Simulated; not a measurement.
**Si (silicon): levels of theory**

Aim: for Si (silicon), compare levels of theory.

Program: an electronic-structure code. Level of theory: DFT LDA, scalar-relativistic, plane waves, PAW, and further levels as typed in the inputs. These are calculated values, not measurements.

**Measured values to compare with.**

Silicon, diamond-cubic phase (Si-I, Fd-3m): measured properties

Q: What are the lattice dimensions?
A: X-ray diffraction at room temperature on 99.999% pure silicon compressed in helium gives a zero-pressure volume of 20.021 ± 0.001 Å³ per atom from a Vinet fit [2]. A Birch–Murnaghan fit to the same data gives about 0.01 Å³ less [2], so the choice of equation outweighs the quoted error. EXAFS on a reference crystal gives a Si–Si distance of 2.355 ± 0.003 Å [8]. A static calculation omits zero-point expansion, which enlarges the volume by roughly 0.5%; thermal expansion up to room temperature adds much less.

Q: How stiff is the crystal?
A: Phonon imaging of an undoped [100] platelet at ambient conditions gives C₁₁ = 165.7, C₁₂ = 63.9 and C₄₄ = 79.5 GPa, from a fit that leaves out the undetected fast transverse mode [6]. At 7.75 GPa the constants are 196.9, 104 and 80 GPa [6]. The ambient set implies a bulk modulus near 98 GPa, the usual value. The Vinet fit gives 101.5 ± 0.3 GPa with a pressure derivative of 3.43 ± 0.05 [2]; this derivative is unusually low (about 4.2 is usual), and since the two parameters are correlated, they are best used together. For the third-order combination C₁₁₁ + 2C₁₁₂, phonon imaging gives −1860 GPa, beside −1854 and −1729 GPa quoted from earlier experiments [6].

Q: What is the band gap?
A: The indirect optical gap is 1.1230 ± 0.0023 eV at 293 K, measured by transmittance on a non-irradiated, high-resistivity phosphorus-doped crystal [1]. It is the intercept of a straight line fitted to the square root of the absorption coefficient between 1.2 and 1.3 eV [1], so it still contains phonon and exciton energies. Electron–phonon coupling places the gap below that of a static lattice: zero-point motion lowers it by roughly 0.06 eV, and warming to room temperature by roughly another 0.05 eV.

Q: What other spectroscopic values are there?
A: Second-derivative ellipsometry at room temperature places the E₁ and E₂ critical points at 3.4 and 4.3 eV; the silicon wafer lay under a suboxide layer, and the source assigns both features to the wafer [4]. The refractive index, derived from reflectance, is 3.476 ± 0.014 at 1543 nm and 3.441 ± 0.025 at 2140 nm [3]. At 2504 and 3011 nm it is 3.31 and 3.30, each ± 0.16 [3]; this apparent drop lies within the error and should not be read as dispersion. The Raman line of a silicon substrate beneath ReS₂ lies at 520.7 cm⁻¹ at room temperature [5]. In photoemission from clean p-type Si(100), the Si 2p level lies 98.90 ± 0.05 eV below the valence-band edge, which was found by linear extrapolation [7].

Q: Up to what pressure does this phase persist?
A: On compression in helium at room temperature, diffraction peaks of the β-tin and Imma phases appear at 13.1 GPa, alongside those of the diamond phase [2]. This is an onset on loading, and the equilibrium transition pressure may be lower.

Sources

[1] "Influence of radiation damage on the absorption of near-infrared light in silicon" (2019, arXiv:1905.03874)
[2] "Quasi-hydrostatic equation of state of silicon up to 1 megabar at ambient temperature" (2019, doi:10.1038/s41598-019-51931-1)
[3] "Tunable Optical Coherence Tomography in the Infrared Range Using Visible Photons" (2017, arXiv:1710.02343)
[4] "Investigation of physical and electrical properties of a suboxide layer at Si/Si-hexafluoride interface" (2024, doi:10.1038/s41598-024-63377-1)
[5] "Raman vibrational spectra of bulk to monolayer ReS2 with lower symmetry" (2015, arXiv:1502.02835)
[6] "Equation of State, Stability, Anisotropy and Nonlinear Elasticity of Diamond-Cubic (ZB) Silicon by Phonon Imaging at High Pressure" (2010, arXiv:1007.2730)
[7] "Effects of Annealing Ambient on the Characteristics of LaAlO3 Films Grown by Atomic Layer Deposition" (2017, doi:10.1186/s11671-017-1889-z)
[8] "High resolution scanning tunnelling microscopy and extended x-ray-absorption fine structure study of the (533) silicide structure on Cu(001)" (2013, arXiv:1308.2076)

The values used for the comparison:

From “Dopant-enhanced solid phase epitaxy in buried amorphous silicon layers”, 2010, arxiv:1007.5372, for a bulk crystal of Si at 0 K: band gap 1.1692 eV.

How close the calculation comes is told below.

## (1) The structure to begin with

Symmetry: Fd-3m, No. 227, cubic system. The conventional cell has a = 5.431 Å, b = 5.431 Å, c = 5.431 Å, α = 90.00°, β = 90.00°, γ = 90.00°. Around Si (site symmetry -43m) lie 4 Si at 2.35 Å.

Structure file:

```xyz
2
Lattice="0.0000 2.7155 2.7155 2.7155 0.0000 2.7155 2.7155 2.7155 0.0000" Properties=species:S:1:pos:R:3 pbc="T T T"
Si    0.0000    0.0000    0.0000
Si    1.3578    1.3578    1.3578
```

## (2) Single point: Si (silicon), no spin

The input, input.yaml:

```yaml
crystal:
  lattice:
    - [0.0, 2.7155, 2.7155]
    - [2.7155, 0.0, 2.7155]
    - [2.7155, 2.7155, 0.0]
  atoms:
    - { symbol: Si, position: [0.0, 0.0, 0.0] }
    - { symbol: Si, position: [0.25, 0.25, 0.25] }
scf:
  occupations: { method: fixed }
  n_extra_bands: 4
output:
  forces: true
  stress: true
  eigenvalues: true
  efg: {}
kpoints:
  mp_grid: { grid: [12, 12, 12], shift: [0, 0, 0] }
hamiltonian:
  xc: lda
```

Command:

```bash
dft run input.yaml --threads 8 --pin off --max-ram 18432MiB --backend cpu --events-out ev --progress --plain --runs-dir out
```

The log of the run, cut to the lines that bear on the results:

```text
Warning: RAYON_NUM_THREADS=8 ignored (pool sized by the plan → 8); use --threads N
scf.n_extra_bands = 4 over 4 filled bands (N_el = 8.0): the run solves 8 bands
[...]
Pseudopotentials: kind: paw
Pseudopotential: Si, paw, valence charge 4, recommended cutoff 420 eV (normal), Si.paw
Functional definition: SPW92
[...]
Crystal: 2 atoms, lattice volume = 40.048 Å³
Basis set: ecut = 420 eV, 749 PW (Γ)
Bands: 8, of which v1, the nominal top of the filled ones, is band 4 counted from 1 (3 counted from 0)
Symmetry: 48 space group operations
Space group: Fd-3m (ITA 227), of the structure as read, at distance tolerance 3.4e-5 Å
k-points: 72 of 1728
[...]
SCF iter   1: F=—  HF=-1217.294289 eV  |F-HF|=—  |Δ(HF+E_count)|=         —  Δρ=4.28e-3  dr2=4.35e-3  ethr=1.77e-3  ⟨swp⟩=4.3  Hψ=4149  notcnv=0  defer=126
[...]
SCF iter   6: F=-1217.293540 eV  HF=-1217.293540 eV  |F-HF|=1.27e-11  |Δ(HF+E_count)|=   7.76e-9  Δρ=2.76e-7  dr2=2.78e-11  ethr=3.48e-10  ⟨swp⟩=4.4  Hψ=3728  notcnv=0
[...]
SCF converged after 6 iterations
Free energy (F): -1217.293540 eV
[...]
E sigma→0 (E₀):  -1217.293540 eV
Fermi energy:    6.049158 eV
[...]
--- Forces (eV/Å), atoms counted from 1 ---
  atom   1  Si    -0.00000000    -0.00000000    -0.00000000
  atom   2  Si    -0.00000000    -0.00000000    -0.00000000
[...]
--- Stress (GPa, compression-positive) ---
       -1.497235      -0.000000      -0.000000
       -0.000000      -1.497235      -0.000000
       -0.000000      -0.000000      -1.497235
  P = ⅓ Tr σ = -1.4972 GPa (-14.972 kbar)
--- PAW observables at the nuclei: V_zz in 10²¹ V/m², potentials from the cell's mean, atoms counted from 1 ---
  atom   1  Si V_zz =    +0.000000   η = 0.0000   by run symmetry: forbidden
            electrostatic potential = -1358.735426 V   contact ρ = none
  atom   2  Si V_zz =    +0.000000   η = 0.0000   by run symmetry: forbidden
            electrostatic potential = -1358.735426 V   contact ρ = none
--- Band table (eV; the first three rows and the last of 72) ---
  k-point 0: bands = ["-5.9145", "6.0492", "6.0492", "6.0492", "8.5752", "8.5752", "8.5752", "9.2276"]
[...]
```

It took 0.45 s on 8 threads of Intel Xeon Platinum 8488C (Sapphire Rapids), shared host; peak memory 0.38 GiB.

## (3) Single point: PBE

input.yaml, as its differences from that of step 2:

```diff
@@ -19,2 +19,2 @@
 hamiltonian:
-  xc: lda
+  xc: pbe
```

Command:

```bash
dft run input.yaml --threads 8 --pin off --max-ram 18432MiB --backend cpu --events-out ev --progress --plain --runs-dir out
```

The log of the run, cut to the lines that bear on the results:

```text
Warning: RAYON_NUM_THREADS=8 ignored (pool sized by the plan → 8); use --threads N
scf.n_extra_bands = 4 over 4 filled bands (N_el = 8.0): the run solves 8 bands
[...]
[... 2 set-up lines as earlier in the session ...]
Functional definition: PBE
[...]
Crystal: 2 atoms, lattice volume = 40.048 Å³
Basis set: ecut = 420 eV, 749 PW (Γ), exchange–correlation on 54×54×54 points (8 copies of the dense FFT grid, shifted against one another)
Bands: 8, of which v1, the nominal top of the filled ones, is band 4 counted from 1 (3 counted from 0)
[... 2 set-up lines as earlier in the session ...]
k-points: 72 of 1728
[...]
SCF iter   1: F=—  HF=-1271.614437 eV  |F-HF|=—  |Δ(HF+E_count)|=         —  Δρ=1.16e-3  dr2=2.94e-4  ethr=1.77e-3  ⟨swp⟩=4.2  Hψ=4151  notcnv=0  defer=125
[...]
SCF converged after 6 iterations
Free energy (F): -1271.614837 eV
[...]
E sigma→0 (E₀):  -1271.614837 eV
Fermi energy:    6.227612 eV
[...]
--- Forces (eV/Å), atoms counted from 1 ---
  atom   1  Si     0.00000000    -0.00000000    -0.00000000
  atom   2  Si     0.00000000     0.00000000    -0.00000000
[...]
--- Stress (GPa, compression-positive) ---
        2.007751       0.000000      -0.000000
        0.000000       2.007751      -0.000000
        0.000000      -0.000000       2.007751
  P = ⅓ Tr σ = 2.0078 GPa (20.078 kbar)
--- PAW observables at the nuclei: V_zz in 10²¹ V/m², potentials from the cell's mean, atoms counted from 1 ---
  atom   1  Si V_zz =    -0.000000   η = 0.0000   by run symmetry: forbidden
            electrostatic potential = -1358.507049 V   contact ρ = none
  atom   2  Si V_zz =    -0.000000   η = 0.0000   by run symmetry: forbidden
            electrostatic potential = -1358.507049 V   contact ρ = none
--- Band table (eV; the first three rows and the last of 72) ---
  k-point 0: bands = ["-5.7327", "6.2276", "6.2276", "6.2276", "8.7885", "8.7885", "8.7885", "9.5897"]
[...]
```

Wall time 0.45 s (8 threads of Intel Xeon Platinum 8488C (Sapphire Rapids), shared host); peak memory 0.39 GiB.

## (4) Single point: r2SCAN

input.yaml, as its differences from that of step 3:

```diff
@@ -19,2 +19,2 @@
 hamiltonian:
-  xc: pbe
+  xc: r2scan
```

Command:

```bash
dft run input.yaml --threads 8 --pin off --max-ram 18432MiB --backend cpu --events-out ev --progress --plain --runs-dir out
```

The log of the run, cut to the lines that bear on the results:

```text
Warning: RAYON_NUM_THREADS=8 ignored (pool sized by the plan → 8); use --threads N
scf.n_extra_bands = 4 over 4 filled bands (N_el = 8.0): the run solves 8 bands
[...]
[... 1 set-up line as earlier in the session ...]
Pseudopotential: Si, paw, valence charge 4, recommended cutoff 500 eV (meta_gga), Si.paw
Functional definition: r2SCAN
[...]
Crystal: 2 atoms, lattice volume = 40.048 Å³
Basis set: ecut = 500 eV, 965 PW (Γ), exchange–correlation on 120×120×120 points (64 copies of the dense FFT grid, shifted against one another)
Bands: 8, of which v1, the nominal top of the filled ones, is band 4 counted from 1 (3 counted from 0)
[... 2 set-up lines as earlier in the session ...]
k-points: 72 of 1728
[...]
SCF converged after 6 iterations
Free energy (F): -1278.132631 eV
[...]
E sigma→0 (E₀):  -1278.132631 eV
Fermi energy:    6.153062 eV
[...]
--- Forces (eV/Å), atoms counted from 1 ---
  atom   1  Si    -0.00000000     0.00000000    -0.00000000
  atom   2  Si    -0.00000000     0.00000000    -0.00000000
[...]
--- Stress (GPa, compression-positive) ---
        0.718476       0.000000      -0.000000
        0.000000       0.718476       0.000000
       -0.000000      -0.000000       0.718476
  P = ⅓ Tr σ = 0.7185 GPa (7.185 kbar)
--- PAW observables at the nuclei: V_zz in 10²¹ V/m², potentials from the cell's mean, atoms counted from 1 ---
  atom   1  Si V_zz =    +0.000000   η = 0.0000   by run symmetry: forbidden
            electrostatic potential = -1357.993655 V   contact ρ = none
  atom   2  Si V_zz =    +0.000000   η = 0.0000   by run symmetry: forbidden
            electrostatic potential = -1357.993655 V   contact ρ = none
--- Band table (eV; the first three rows and the last of 72) ---
  k-point 0: bands = ["-6.3821", "6.1531", "6.1531", "6.1531", "8.8955", "8.8955", "8.8955", "10.1297"]
[...]
```

Run time: 0.72 s. Hardware: 8 threads of Intel Xeon Platinum 8488C (Sapphire Rapids), shared host; peak memory 0.52 GiB.

## (5) Single point: HSE06

input.yaml, as its differences from that of step 4:

```diff
@@ -19,2 +19,2 @@
 hamiltonian:
-  xc: r2scan
+  xc: hse06
```

Command:

```bash
dft run input.yaml --threads 8 --pin off --max-ram 18432MiB --backend cpu --events-out ev --progress --plain --runs-dir out
```

The log of the run, cut to the lines that bear on the results:

```text
Warning: output.stress: scf.convergence.dr2_threshold = 1e-7 eV (the SCF's general default) is looser than the 2e-10 eV advised for a printed stress (1e-10 eV for each atom of the cell: 2). What an SCF threshold leaves in a stress goes as its square root, and in the free energy as the [...]
Warning: output.stress: scf.exx.energy_threshold = 1e-6 eV is looser than the 2e-8 eV advised for a stress under a hybrid functional (1e-8 eV for each atom of the cell: 2). Every SCF of the exchange loop can meet its threshold on dr2 while the loop round them stops early: no threshold on [...]
Warning: RAYON_NUM_THREADS=8 ignored (pool sized by the plan → 8); use --threads N
scf.n_extra_bands = 4 over 4 filled bands (N_el = 8.0): the run solves 8 bands
[...]
[... 2 set-up lines as earlier in the session ...]
Functional definition: HSE06
[...]
davidson cushion auto → on  (no smearing: the cushion is to keep the highest requested band from converging to the state above it; pin scf.eigensolver.cushion to override)
Crystal: 2 atoms, lattice volume = 40.048 Å³
[...]
hybrid SCF converged: 2 outer / 7 inner (+3 warm-up), last move |dexx| = 2.31e-8 eV, tail = 1.74e-8 eV
Stability not checked: this state was not tested for a lower state beside it, because the functional holds exact exchange (a hybrid, or Hartree-Fock), whose exchange loop this test does not read (fock_operator; see scf.lower_state_search)
Free energy (F): -1272.586982 eV
Frozen-core exchange: fock
[...]
E sigma→0 (E₀):  -1272.586982 eV
Fermi energy:    5.891888 eV
[...]
--- Forces (eV/Å), atoms counted from 1 ---
  atom   1  Si    -0.00000000     0.00000000     0.00000000
  atom   2  Si    -0.00000000     0.00000000     0.00000000
[...]
--- Stress (GPa, compression-positive) ---
        0.464532      -0.000000       0.000000
       -0.000000       0.464532       0.000000
        0.000000      -0.000000       0.464532
  P = ⅓ Tr σ = 0.4645 GPa (4.645 kbar)
--- PAW observables at the nuclei: V_zz in 10²¹ V/m², potentials from the cell's mean, atoms counted from 1 ---
  atom   1  Si V_zz =    -0.000000   η = 0.0000   by run symmetry: forbidden
            electrostatic potential = -1358.133479 V   contact ρ = none
  atom   2  Si V_zz =    -0.000000   η = 0.0000   by run symmetry: forbidden
            electrostatic potential = -1358.133479 V   contact ρ = none
--- Band table (eV; the first three rows and the last of 72) ---
  k-point 0: bands = ["-7.3987", "5.8919", "5.8919", "5.8919", "9.2024", "9.2024", "9.2024", "10.1974"]
[...]
```

Wall time 20 s (8 threads of Intel Xeon Platinum 8488C (Sapphire Rapids), shared host); peak memory 3.6 GiB.

## (6) The runs side by side

| step | level | volume (Å³/atom) | pressure (GPa) | energy (eV) | gap on the mesh (eV) | gap less the measured one (eV) | time |
| --- | --- | --- | --- | --- | --- | --- | --- |
| 2 | LDA | 20.02 | -1.5 | -1217.294 | 0.47 | -0.70 | 0.45 s |
| 3 | PBE | 20.02 | 2.0 | -1271.615 | 0.57 | -0.60 | 0.45 s |
| 4 | r2SCAN | 20.02 | 0.7 | -1278.133 | 0.76 | -0.41 | 0.72 s |
| 5 | HSE06 | 20.02 | 0.5 | -1272.587 | 1.12 | -0.04 | 20 s |

Totals of different systems or levels have different zeros; only balanced differences at one level mean anything.

What this shows: The gap on the mesh runs from 0.47 eV with LDA to 1.12 eV with HSE06. The measured gap used in the table is 1.1692 eV (0 K; quoted in “Dopant-enhanced solid phase epitaxy in buried amorphous silicon layers”, 2010, arxiv:1007.5372); excitons, temperature and zero-point motion are not in these runs.
